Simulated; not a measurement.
# Polymorphs of Be2Cr

Level of theory: DFT PBE, scalar-relativistic, plane waves, PAW. All cells share a 420 eV cutoff and Γ-centred k meshes spaced at most 0.3 Å⁻¹ (0.19 for metals, 2π included).

These are static lattice energies at zero pressure. Only the structures computed here compete, so a lower one can exist. For metals, differences of a few meV/atom aren't resolved. No run is spin-polarised.

| # | started from | space group | atoms | V (Å³/atom) | ΔE (meV/atom) | gap on mesh (eV) |
| --- | --- | --- | --- | --- | --- | --- |
| 1 | database cell | P6_3/mmc (No. 194) | 12 | 8.8 | 0 | 0.00 |
| 2 | cubic Laves (C15) type | Fd-3m (No. 227) | 6 | 8.8 | 3 | 0.00 |
| 3 | Cu2Sb type | P4/nmm (No. 129) | 6 | 9.0 | 209 | 0.00 |
| 4 | sites of a reported Cr2B cell, changed | P4/mmm (No. 123) | 3 | 12.6 | 747 | 0.00 |

The first two are tied within the noise. The first: Space group P6_3/mmc (No. 194), hexagonal, a = 4.204 Å, c = 6.888 Å. Be on Wyckoff site a (2 atoms of the primitive cell) has 6 Be at 2.12 Å and 6 Cr at 2.46 Å; Be on Wyckoff site h (6 atoms of the primitive cell) is coordinated by 6 Be at 2.06–2.15 Å and 6 Cr at 2.46–2.47 Å; Cr has 12 Be at 2.46–2.47 Å and 4 Cr at 2.57–2.59 Å. Its energy against the elements is -0.22 eV/atom. Formation energies are uncorrected and refer to the lowest elemental structures computed at the same level.

```
Be Cr
1.0
     4.20425    0.00000    0.00000
    -2.10213    3.64099    0.00000
     0.00000    0.00000    6.88807
Be Cr
8 4
Direct
  0.00000 0.00000 0.00000
  0.00000 0.00000 0.50000
  0.82982 0.65965 0.25000
  0.17018 0.82982 0.75000
  0.65965 0.82982 0.75000
  0.34036 0.17018 0.25000
  0.82982 0.17018 0.25000
  0.17018 0.34036 0.75000
  0.33333 0.66667 0.06205
  0.66667 0.33333 0.56205
  0.66667 0.33333 0.93795
  0.33333 0.66667 0.43795
```

The second: Space group Fd-3m (No. 227), cubic, a = 5.952 Å. Be has 6 Be at 2.10 Å and 6 Cr at 2.47 Å; around Cr lie 12 Be at 2.47 Å and 4 Cr at 2.58 Å.

Cost: 8 of the runs behind this (inputs of 2 to 12 atoms) took 4 to 89 s of wall time each (median 17 s), on one thread of Arm Neoverse V1 or Intel Xeon 6975P-C (Granite Rapids), where recorded. Launch command of the longest: `dft run input.yaml --threads 1 --pin off --max-ram 2560MiB --backend cpu --events-out ev --progress --plain --runs-dir out`. Some hosts were shared with other jobs. The program was a development build.
